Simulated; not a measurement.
**Li2PdO2 (Immm)**

Theory: DFT PBE, scalar-relativistic, plane waves, PAW.

Cutoff 420 eV; k points 12×12×12 on the computed 5-atom cell (Γ-centred); Gaussian smearing, width 0.02 eV; no spin polarisation.

The structure is relaxed at this level of theory with its symmetry kept. Whether it is the stable form of this composition wasn't checked.

```
Li Pd O
1.0
    -1.51292    1.89524    4.63357
     1.51292   -1.89524    4.63357
     1.51292    1.89524   -4.63357
Li Pd O
2 1 2
Direct
  0.30142 0.30142 0.00000
  0.69858 0.69858 0.00000
  0.00000 0.00000 0.00000
  0.15029 0.65029 0.50000
  0.84971 0.34971 0.50000
```

**Question.** Formation energy from the elements' standard states (uncorrected)?

**Answer.** -1.365 eV/atom.

**Question.** Kohn–Sham band gap?

**Answer.** 1.17 eV, indirect from (0.375, -0.375, 0.375) to (0.354, -0.357, -0.354).

**Question.** Löwdin character of the top 1 eV of the valence band?

**Answer.** Pd 4d 62 %, O 2p 34 %.

**Question.** Löwdin character of the lowest 1 eV of the conduction band?

**Answer.** Pd 4d 50 %, O 2p 42 %.

**Question.** Electron masses at the edge by Cartesian direction of the standard setting (m_e; degenerate bands sorted by energy; no spin-orbit coupling)?

**Answer.** x: 0.52; y: 4.2; z: 0.75.

**Question.** Hole masses at the edge by Cartesian direction of the standard setting (m_e; degenerate bands sorted by energy; no spin-orbit coupling)?

**Answer.** x: 1.3; y: 16; z: 2.2.

**Question.** Bulk modulus?

**Answer.** 88 GPa.

**Question.** Its pressure derivative?

**Answer.** 4.5.

**Question.** Electronic dielectric constant xx, yy, zz of the standard setting (independent particles)?

**Answer.** 6.9, 5.0, 6.6.

**Question.** Bader charges (e)?

**Answer.** Li (2 in the cell) 0.88, Pd (1 in the cell) 0.64, O (2 in the cell) -1.20.

Timing: 15 of the runs behind this needed 3.3 s to 7.9 min of wall time each (median 67 s), on one thread (processor not recorded). Among them: PBE cell relaxation, 59 s; PBE fixed-volume relaxation (7 runs), 56 to 97 s each; PBE single point, 1.8 min. Launch command of the longest: `dft run input.yaml --threads 1 --pin off --max-ram 2560MiB --backend cpu --events-out ev --progress --plain --runs-dir out`. Each time covers all that its run computed. The program was a development build.
